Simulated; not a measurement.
## Two inputs for Mg3Si2H4O9

This input was run with an electronic-structure code:

```yaml
crystal:
  lattice:
    - [5.325, 0.0, 0.0]
    - [-2.6625, 4.6115852752, 0.0]
    - [0.0, 0.0, 7.259]
  atoms:
    - { symbol: Mg, position: [0.3311156445, 0.0, 0.4623382298] }
    - { symbol: Mg, position: [0.0, 0.3311156445, 0.4623382298] }
    - { symbol: Mg, position: [0.6688843555, 0.6688843555, 0.4623382298] }
    - { symbol: Si, position: [0.3333333333, 0.6666666667, 0.0768933743] }
    - { symbol: Si, position: [0.6666666667, 0.3333333333, 0.0768933743] }
    - { symbol: H, position: [0.6501440022, 0.0, 0.7294241722] }
    - { symbol: H, position: [0.0, 0.6501440022, 0.7294241722] }
    - { symbol: H, position: [0.3498559978, 0.3498559978, 0.7294241722] }
    - { symbol: H, position: [0.0, 0.0, 0.1737657809] }
    - { symbol: O, position: [0.3333333333, 0.6666666667, 0.2976585632] }
    - { symbol: O, position: [0.6666666667, 0.3333333333, 0.2976585632] }
    - { symbol: O, position: [0.5129773098, 0.0, 0.9912681124] }
    - { symbol: O, position: [0.0, 0.5129773098, 0.9912681124] }
    - { symbol: O, position: [0.4870226902, 0.4870226902, 0.9912681124] }
    - { symbol: O, position: [0.6649832976, 0.0, 0.5963947286] }
    - { symbol: O, position: [0.0, 0.6649832976, 0.5963947286] }
    - { symbol: O, position: [0.3350167024, 0.3350167024, 0.5963947286] }
    - { symbol: O, position: [0.0, 0.0, 0.3066546151] }
kpoints:
  mp_grid: { grid: [5, 5, 4] }
scf:
  occupations: { method: fermi_dirac, width: 0.02 }
hamiltonian:
  xc: lda
  pseudopotentials: { kind: paw, source: dft }
output:
  forces: true
  stress: true
  populations: true
  efg:
    quadrupole_moments_barn: { Mg: 0.1994, H: 0.00285783, O: -0.02558 }
    contact_densities: true
  write_density: true
  write_potential: true
  elf: true
  volumetric_format: npy
```

```sh
dft run input.yaml --threads 1 --pin off --max-ram 2560MiB --backend cpu --events-out ev --progress --plain --runs-dir out
```

It converged. Of its output the block on the nuclei alone is shown, without the SCF iterations, energies, forces and stress (one atom of each set):

```
--- PAW observables at the nuclei: V_zz in 10²¹ V/m², potentials from the cell's mean, atoms counted from 1 ---
  atom   1  Mg V_zz =    +0.656493   η = 0.7722   by run symmetry: allowed   C_q = +3.1653 MHz
            electrostatic potential = -1100.681033 V   contact ρ = 7740.972757 e/Å³
  atom   4  Si V_zz =    -2.278197   η = 0.0000   by run symmetry: allowed
            electrostatic potential = -1354.709580 V   contact ρ = 12743.902171 e/Å³
  atom   6  H  V_zz =    +4.097789   η = 0.0068   by run symmetry: allowed   C_q = +0.2832 MHz
            electrostatic potential = -37.605817 V   contact ρ = 2.910397 e/Å³
  atom   9  H  V_zz =    +4.433175   η = 0.0000   by run symmetry: allowed   C_q = +0.3063 MHz
            electrostatic potential = -37.165139 V   contact ρ = 2.992876 e/Å³
  atom  10  O  V_zz =    +5.016842   η = 0.0000   by run symmetry: allowed   C_q = -3.1030 MHz
            electrostatic potential = -619.551570 V   contact ρ = 2125.421033 e/Å³
  atom  12  O  V_zz =    +8.931174   η = 0.2892   by run symmetry: allowed   C_q = -5.5241 MHz
            electrostatic potential = -618.282748 V   contact ρ = 2124.519617 e/Å³
  atom  15  O  V_zz =   +11.609873   η = 0.0042   by run symmetry: allowed   C_q = -7.1810 MHz
            electrostatic potential = -620.106679 V   contact ρ = 2124.213812 e/Å³
  atom  18  O  V_zz =   +12.875034   η = 0.0000   by run symmetry: allowed   C_q = -7.9635 MHz
            electrostatic potential = -619.690753 V   contact ρ = 2124.868609 e/Å³
```

Problem. Can these gradients be trusted, and how do they compare with a run on standard settings?

Solution. As results of these settings, within the limits told below. Against the standard input the change is `hamiltonian.xc`: pbe → lda; `hamiltonian.pseudopotentials`: {kind: paw} → {kind: paw, source: dft}. A site carries the number of its first atom; V_zz in 10²¹ V/m².

```csv
site,V_zz standard,η standard,V_zz here,η here
Mg,0.67,0.70,0.66,0.77
Si,-2.09,0.00,-2.28,0.00
H6,4.22,0.01,4.10,0.01
H9,4.56,0.00,4.43,0.00
O10,5.25,0.00,5.02,0.00
O12,9.21,0.29,8.93,0.29
O15,12.59,0.00,11.61,0.00
O18,13.94,0.00,12.88,0.00
```

The largest change of V_zz is on O18, from 13.94 to 12.88. In per cent, |V_zz| changes by -2 on Mg, +9 on Si, -3 on H, -8 to -3 on O (all sites that start above 0.5). The cutoff that the program takes moves with it, from 420 to 930 eV. The changed run reads another set of PAW files. At these positions, which the reference run relaxed to, the changed run has forces up to 0.6 eV/Å, so its atoms aren't at their own equilibrium. Its pressure is -5 GPa, against 3 GPa in the reference run.

On the reference run: The entry's hydrogen positions were far off; the other atoms hardly move on relaxation.

Timing: of two timed runs behind this (inputs of 18 atoms), the shorter needed 55 s of wall time and the longer 78 s, on one thread of Intel Xeon 6975P-C (Granite Rapids). The hosts were shared, and the program was a development build.
